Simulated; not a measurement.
# Te$_{2}$W: vacancy hop by nudged elastic band

Run with:

```bash
dft run input.yaml --threads 4 --pin off --max-ram 8192MiB --backend cpu --events-out ev --progress --plain --runs-dir out
```

Input:

```yaml
crystal:
  lattice:
    - [6.272649, 0.0, 0.0]
    - [0.0, 6.981592, 0.0]
    - [0.0, 0.0, 14.049056]
  atoms:
    - { symbol: W, position: [0.54088379, -0.00154968, 0.98268686] }
    - { symbol: W, position: [0.46089422, 0.24722266, 0.48724336] }
    - { symbol: W, position: [0.90289081, 0.25169017, -0.00107304] }
    - { symbol: W, position: [0.10512197, -0.00132125, 0.4992185] }
    - { symbol: Te, position: [0.29420094, 0.25298515, 0.09588451] }
    - { symbol: Te, position: [0.71162522, 0.0001634, 0.59728566] }
    - { symbol: Te, position: [0.35383632, -0.0030455, 0.34609244] }
    - { symbol: Te, position: [0.64104325, 0.2481429, 0.84366505] }
    - { symbol: Te, position: [0.8537972, 0.25034443, 0.38908961] }
    - { symbol: Te, position: [0.1498725, -0.00313754, 0.8859824] }
    - { symbol: Te, position: [0.79826629, 0.00151624, 0.13902099] }
    - { symbol: Te, position: [0.1964178, 0.25153863, 0.64357495] }
    - { symbol: W, position: [0.54584106, 0.50172904, 0.98547898] }
    - { symbol: W, position: [0.46391472, 0.74813589, 0.48405761] }
    - { symbol: W, position: [0.90080551, 0.74765336, 0.00111291] }
    - { symbol: W, position: [0.09972703, 0.49881913, 0.4981358] }
    - { symbol: Te, position: [0.2958923, 0.74916772, 0.09813303] }
    - { symbol: Te, position: [0.71066402, 0.50129886, 0.59648234] }
    - { symbol: Te, position: [0.3590004, 0.49676385, 0.34455706] }
    - { symbol: Te, position: [0.64327635, 0.74978429, 0.84381985] }
    - { symbol: Te, position: [0.8463905, 0.75226721, 0.38733823] }
    - { symbol: Te, position: [0.14685428, 0.49555101, 0.8889433] }
    - { symbol: Te, position: [0.80141746, 0.49802417, 0.14043562] }
kpoints:
  mp_grid: { grid: [2, 2, 1] }
magnetization:
  spin_polarized: false
scf:
  occupations: { method: fermi_dirac, width: 0.05 }
hamiltonian:
  pseudopotentials: { kind: paw }
  xc: pbe
basis:
  ecutwfc: 420
neb:
  images: 5
  relax_end_points: true
  climbing: true
  f_tol: 0.1
  max_iterations: 40
  order_check: false
  final_atoms:
    - { symbol: W, position: [0.54088379, -0.00154968, 0.98268686] }
    - { symbol: W, position: [0.46089422, 0.24722266, 0.48724336] }
    - { symbol: W, position: [0.90289081, 0.25169017, -0.00107304] }
    - { symbol: W, position: [0.10512197, -0.00132125, 0.4992185] }
    - { symbol: Te, position: [0.29420094, 0.25298515, 0.09588451] }
    - { symbol: Te, position: [1.19767009, -0.25255514, 0.63911693] }
    - { symbol: Te, position: [0.35383632, -0.0030455, 0.34609244] }
    - { symbol: Te, position: [0.64104325, 0.2481429, 0.84366505] }
    - { symbol: Te, position: [0.8537972, 0.25034443, 0.38908961] }
    - { symbol: Te, position: [0.1498725, -0.00313754, 0.8859824] }
    - { symbol: Te, position: [0.79826629, 0.00151624, 0.13902099] }
    - { symbol: Te, position: [0.1964178, 0.25153863, 0.64357495] }
    - { symbol: W, position: [0.54584106, 0.50172904, 0.98547898] }
    - { symbol: W, position: [0.46391472, 0.74813589, 0.48405761] }
    - { symbol: W, position: [0.90080551, 0.74765336, 0.00111291] }
    - { symbol: W, position: [0.09972703, 0.49881913, 0.4981358] }
    - { symbol: Te, position: [0.2958923, 0.74916772, 0.09813303] }
    - { symbol: Te, position: [0.71066402, 0.50129886, 0.59648234] }
    - { symbol: Te, position: [0.3590004, 0.49676385, 0.34455706] }
    - { symbol: Te, position: [0.64327635, 0.74978429, 0.84381985] }
    - { symbol: Te, position: [0.8463905, 0.75226721, 0.38733823] }
    - { symbol: Te, position: [0.14685428, 0.49555101, 0.8889433] }
    - { symbol: Te, position: [0.80141746, 0.49802417, 0.14043562] }
```

Origin of the cell: a database entry, scaled a little.

The cell is 1×2×1 cells of Te2W with one Te taken out; atom 6 (Te) hops into the empty site, 3.57 Å away before the end points are relaxed. All atoms were shaken by about 0.02 Å first.

Output (shortened):

```
Warning: neb: disabling space-group detection — the band's intermediate images generally break the endpoint symmetry, so no spatial operation reduces the k-mesh or symmetrises the density, ex […]
Pseudopotentials: kind: paw
Pseudopotential: W, paw, valence charge 14, recommended cutoff 420 eV (normal), W.paw
Pseudopotential: Te, paw, valence charge 16, recommended cutoff 420 eV (normal), Te.paw
Functional definition: PBE
  exchange = pbe_x(kappa = kappa, mu = beta*pi^2/3)
  correlation = pbe_c(beta = beta)
parallel-image band execution: 2 concurrent image workers
NEB image 0
Crystal: 23 atoms, lattice volume = 615.251 Å³
Basis set: ecut = 420 eV, 12069 PW (Γ), exchange–correlation on 90×96×192 points (8 copies of the dense FFT grid, shifted against one another)
Bands: 212, of which v1, the nominal top of the filled ones, is band 176 counted from 1 (175 counted from 0)
[… 6 lines left out …]
Initial density: superposition of atomic densities (neutral atoms: chi_scale 0, normalization atom), corrected by the library's trained network
Functional: x = pbe(κ = 0.804, μ = 0.219515), c = pbe(β = 0.066725)
SCF iter   1: F=—  HF=-187777.060198 eV  Δρ=5.28e-3  dr2=2.25e-1  defer=11
SCF iter   2: F=—  HF=-187777.078104 eV  Δρ=2.79e-3  dr2=1.73e-1  defer=86
SCF iter   3: F=—  HF=-187777.058157 eV  Δρ=1.14e-3  dr2=2.62e-2  defer=86
[… 3 lines left out …]
SCF iter   7: F=—  HF=-187777.054508 eV  Δρ=1.48e-5  dr2=2.77e-6  defer=86
SCF iter   8: F=—  HF=-187777.054509 eV  Δρ=5.27e-6  dr2=3.86e-7  defer=86
SCF iter   9: F=-187777.054509 eV  HF=-187777.054509 eV  Δρ=2.31e-6  dr2=5.17e-8
NEB iter   1: max|band force component| = 1.072e1 eV/Å  barrier→ = 3.8021 eV  barrier← = 4.3874 eV  Δτ_max = 0.2000 Å  (69 SCF iters)
NEB iter   2: max|band force component| = 1.369e0 eV/Å  barrier→ = 1.6775 eV  barrier← = 2.2628 eV  Δτ_max = 0.1995 Å  (49 SCF iters)
NEB iter   3: max|band force component| = 6.321e-1 eV/Å  barrier→ = 1.4906 eV  barrier← = 2.0759 eV  Δτ_max = 0.2000 Å  (45 SCF iters)
NEB iter   4: max|band force component| = 7.193e-1 eV/Å  barrier→ = 1.4364 eV  barrier← = 2.0218 eV  CI = image 3  Δτ_max = 0.2000 Å  (46 SCF iters)
NEB iter   5: max|band force component| = 8.736e-1 eV/Å  barrier→ = 1.4097 eV  barrier← = 1.9950 eV  CI = image 3  Δτ_max = 0.0998 Å  (45 SCF iters)
NEB iter   6: max|band force component| = 5.252e-1 eV/Å  barrier→ = 1.3880 eV  barrier← = 1.9733 eV  CI = image 3  Δτ_max = 0.0998 Å  (40 SCF iters)
NEB iter   7: max|band force component| = 2.744e-1 eV/Å  barrier→ = 1.3712 eV  barrier← = 1.9565 eV  CI = image 3  Δτ_max = 0.0998 Å  (43 SCF iters)
NEB iter   8: max|band force component| = 1.262e-1 eV/Å  barrier→ = 1.3642 eV  barrier← = 1.9495 eV  CI = image 3  Δτ_max = 0.0487 Å  (38 SCF iters)
NEB iter   9: max|band force component| = 1.328e-1 eV/Å  barrier→ = 1.3533 eV  barrier← = 1.9386 eV  CI = image 3  Δτ_max = 0.0648 Å  (35 SCF iters)
NEB iter  10: max|band force component| = 9.276e-2 eV/Å  barrier→ = 1.3413 eV  barrier← = 1.9267 eV  CI = image 3  Δτ_max = 0.0880 Å  (34 SCF iters)
NEB iter  11: max|band force component| = 2.112e-1 eV/Å  barrier→ = 1.3423 eV  barrier← = 1.9276 eV  CI = image 3  Δτ_max = 0.0438 Å  (8 SCF iters)
NEB iter  12: max|band force component| = 1.030e-1 eV/Å  barrier→ = 1.3362 eV  barrier← = 1.9215 eV  CI = image 3  Δτ_max = 0.0224 Å  (35 SCF iters)
NEB iter  13: max|band force component| = 3.536e-2 eV/Å  barrier→ = 1.3337 eV  barrier← = 1.9190 eV  CI = image 3  Δτ_max = 0.0000 Å  (34 SCF iters)
--- NEB band (7 images, 13 band iterations, 521 SCF iterations, 109 more in tests of the images' electronic states and relaxations of end points) ---
  forward barrier  = 1.333687 eV
  backward barrier = 1.919005 eV
  lagrangian_above_aufbau_ev (what the smearing adds, to first order; not taken off the barriers): saddle image -0.045816 eV, end points -0.052171 and -0.030178 eV
  climbing image's point = of an order that was not read
  energies are F+E_penalty+E_count in eV, relative to image 0
  image     s (Å)  Δ vs image 0  max|band force component| (eV/Å)
      0    0.0000      0.000000                                 —
      1    0.9319      0.018759                          9.469e-3
      2    1.8639      0.688765                          3.536e-2
  *   3    2.7959      1.333687                          3.132e-2
      4    3.7558      0.421738                          1.095e-2
      5    4.7155     -0.549554                          1.599e-2
      6    5.6749     -0.585317                                 —
```

The converged band:

```csv
image,path over all atoms (Å),ΔF (eV),Te x,y,z (Å)
0,0.00,0.000,4.39,-0.08,8.41
1,0.93,0.019,4.62,-0.10,8.44
2,1.86,0.689,5.17,-0.61,8.68
3,2.80,1.334,5.87,-1.09,8.96
4,3.76,0.422,6.66,-1.44,9.07
5,4.72,-0.550,7.41,-1.68,9.00
6,5.67,-0.585,7.37,-1.72,9.02
```

Highest image (3), forces in eV/Å:

```xyz
23
Lattice="6.273 0.000 0.000 0.000 6.982 0.000 0.000 0.000 14.049" Properties=species:S:1:pos:R:3:forces:R:3 pbc="T T T" image=3
W     3.266   -0.016   13.845   -0.005   -0.014    0.007
W     2.951    1.858    6.680   -0.004   -0.010    0.012
W     5.488    1.767   -0.016    0.006   -0.007   -0.008
W     1.031   -0.113    6.993   -0.025    0.016   -0.021
Te    1.679    1.715    1.373    0.004    0.001   -0.005
Te    5.865   -1.093    8.957   -0.016    0.020   -0.006
Te    2.510    0.035    4.732    0.018   -0.014   -0.005
Te    3.886    1.692   11.831   -0.005    0.011   -0.003
Te    5.560    1.792    5.681    0.034   -0.005    0.007
Te    0.779   -0.037   12.507   -0.003   -0.005    0.005
Te    4.925   -0.041    1.944    0.002    0.003    0.010
Te    1.467    1.894    8.929    0.000    0.016    0.008
W     3.257    3.423   13.848   -0.004    0.001   -0.001
W     3.081    5.259    6.814    0.002    0.011   -0.001
W     5.476    5.126   -0.026    0.004    0.018    0.000
W     0.864    3.825    7.040   -0.012   -0.012   -0.006
Te    1.676    5.185    1.329    0.009    0.003   -0.005
Te    4.493    3.306    8.427   -0.008   -0.017   -0.014
Te    2.351    3.592    4.762    0.016    0.003    0.002
Te    3.810    5.191   11.857   -0.008   -0.014    0.008
Te    5.573    5.342    5.361   -0.004   -0.007    0.012
Te    0.800    3.452   12.427    0.005    0.002    0.002
Te    4.895    3.446    2.028   -0.006   -0.001    0.002
```

Barrier of this path: 1.33 eV forwards, 1.92 eV backwards, after 13 band iterations.

Caveats: no moments, though an odd count or open d shells may carry them; no spin-orbit coupling, though heavy elements are present; the k mesh is coarse if the cell is a metal; a small cell with a neutral vacancy and no spin, whose shape can make like sites unlike; the cell is held at a rescaled volume, and strain moves barriers; the hop was drawn among near neighbours and need not be the easiest path; few images and a loose tolerance, and neither the top nor the ends were tested for their order.

It ran for 12 min on 4 threads of Arm Neoverse V2, with other jobs on the host, peak memory 3.6 GiB, from the program's own first density.
